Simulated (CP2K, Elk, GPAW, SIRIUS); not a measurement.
Cost and result for the equilibrium volume of InRh

```cif
data_structure
_symmetry_space_group_name_H-M 'Pm-3m'
_symmetry_Int_Tables_number 221
_cell_length_a 3.1960
_cell_length_b 3.1960
_cell_length_c 3.1960
_cell_angle_alpha 90.000
_cell_angle_beta 90.000
_cell_angle_gamma 90.000
_cell_volume 32.65
loop_
_atom_site_label
_atom_site_type_symbol
_atom_site_symmetry_multiplicity
_atom_site_Wyckoff_symbol
_atom_site_fract_x
_atom_site_fract_y
_atom_site_fract_z
_atom_site_occupancy
In1 In 1 b 0.50000 0.50000 0.50000 1
Rh1 Rh 1 a 0.00000 0.00000 0.00000 1
```

| rung | level | program and potentials | cutoff (eV) | k mesh | smearing | core time | chip | equilibrium volume (Å³/atom) | notes |
| --- | --- | --- | --- | --- | --- | --- | --- | --- | --- |
| LDA | LDA | GPAW, the program's PAW data sets (release 1.2.1) made for this functional | 600 | 8 × 8 × 8 | fermi-dirac 0.05 | 92 s | Arm Neoverse V2 | 15.85 | - |
| GGA | PBEsol | GPAW, PAW data sets generated for this functional | 600 | 8 × 8 × 8 | fermi-dirac 0.05 | 98 s | Arm Neoverse V2 | 16.28 | - |
| GGA | PBEsol | SIRIUS, PseudoDojo 0.4.1 PBEsol standard (scalar relativistic) | 1202 | 8 × 8 × 8 | fermi-dirac 0.05 | - | Intel Xeon Platinum 8488C Sapphire Rapids | 16.27 | - |
| LDA | LDA | Elk, all-electron APW+lo, large basis | - | 8 × 8 × 8 | fermi-dirac 0.05 | - | Arm Neoverse V2 | 15.78 | - |
| LDA | LDA | CP2K, GTH_POTENTIALS In GTH-PADE-q13, Rh GTH-PADE-q17; TZVP-MOLOPT-PBE-GTH basis | - | 8 × 8 × 8 | fermi-dirac 0.05 | - | Intel Xeon 6975P-C Granite Rapids | 15.66 | atomic basis |
| meta-GGA | r2SCAN | CP2K, POTENTIAL_UZH In GTH-SCAN-q13, Rh GTH-SCAN-q17; TZVP-MOLOPT-SCAN-GTH basis | - | 8 × 8 × 8 | fermi-dirac 0.026 | - | Intel Xeon 6975P-C Granite Rapids | 16.95 | atomic basis |

Times are single runs on shared hosts, so they are rough; meshes, cutoffs and the tasks' sizes weigh on the time. Task: equation of state. All rows: no spin polarisation. Smearing widths are in eV. For a metal such meshes aren't converged. Meshes are those of the run's cell of 2 atoms unless a note names another. Runs on faulty files, with rough fits or with known faults for this quantity aren't shown. PBE isn't shown for this crystal. No row holds spin-orbit coupling.

By rung: LDA 15.78 to 15.85; GGA 16.27 to 16.28; LDA in atomic bases 15.66; meta-GGA in atomic bases 16.95 (Å³/atom).

The equilibrium volume of InRh depends more on the functional than on the program: all three LDA values, 15.66 to 15.85 Å³/atom, lie below the two PBEsol results, which nearly coincide at 16.27 and 16.28 Å³/atom despite their different potentials. LDA overbinds because it underestimates the energy gained when the density becomes more inhomogeneous, as it does when atoms move apart. Gradient corrections restore part of that gain and so soften the cohesion from Rh 4d and In 5s and 5p states, expanding the lattice.

The r2SCAN volume, 16.95 Å³/atom, is larger still. This suggests weaker metallic binding at that level, but potentials generated for SCAN rather than r2SCAN may contribute. The smaller LDA volume from the same program doesn't settle the matter, since errors of potential and basis needn't carry over between functionals. The ordering therefore supports the familiar LDA contraction relative to PBEsol, but not a purely functional origin for the full r2SCAN expansion.
